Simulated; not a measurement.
Write the native input for the program that does the following.

```
Task                : relaxation of cell and atoms
Functional          : RPBE
Potentials or basis : all-electron LAPW, scalar-relativistic
Basis error allowed : 0.002 eV/atom
k mesh              : 8 × 8 × 4
Occupations         : fermi-dirac, width 0.05 eV
Spin                : no spin polarisation
```

Crystal: TiTe2.

```xyz
3
Lattice="3.7770 0.0000 0.0000 -1.8885 3.2710 0.0000 0.0000 0.0000 6.4980" Properties=species:S:1:pos:R:3 pbc="T T T"
Te    0.0000    2.1807    4.7903
Te    1.8885    1.0903    1.7077
Ti    0.0000    0.0000    0.0000
```

One way to write it, as run:

input.yaml

```yaml
crystal:
  lattice:
    - [3.777, 0.0, 0.0]
    - [-1.8885, 3.2709779501, 0.0]
    - [0.0, 0.0, 6.498]
  atoms:
    - { symbol: Te, position: [0.3333333333, 0.6666666667, 0.7372] }
    - { symbol: Te, position: [0.6666666667, 0.3333333333, 0.2628] }
    - { symbol: Ti, position: [0.0, 0.0, 0.0] }
kpoints:
  mp_grid: { grid: [8, 8, 4] }
scf:
  occupations: { method: fermi_dirac, width: 0.05 }
hamiltonian:
  xc: rpbe
  pseudopotentials: { kind: all_electron, lapw: { basis_error: 0.002 } }
output:
  forces: true
  stress: true
relax:
  f_tol: 0.02
  max_steps: 60
  cell: {}
```

Potentials or basis: all-electron LAPW, scalar-relativistic.

Launch:

```bash
$ dft run input.yaml --threads 2 --pin off --max-ram 6144MiB --backend cpu --events-out ev --progress --plain --runs-dir out
```

Results of the run:

| Item | Value |
| --- | --- |
| Relaxed volume | 38.59 Å³/atom |
| Relaxed cell | a = 3.811 Å, b = 3.811 Å, c = 9.206 Å, α = 90.00°, β = 90.00°, γ = 120.00° |
| Space group after relaxing (to 0.05 Å) | P-3m1 (No. 164) |
| Energy gained by relaxing | 49.4 meV/atom |
| Ionic steps | 14 |
| Pressure after relaxing | 0.0 GPa |
| Band gap on the k mesh | none (metal or under the smearing width) |

Caveat: the volume moved by over 15 %; this functional lacks dispersion, which binds the layers, so the pressure and a relaxed spacing across them are unreliable, and here the layers came unbound.

It took 2.4 min on 2 threads of Arm Neoverse V2, with other jobs on the host, peak memory 0.44 GiB.
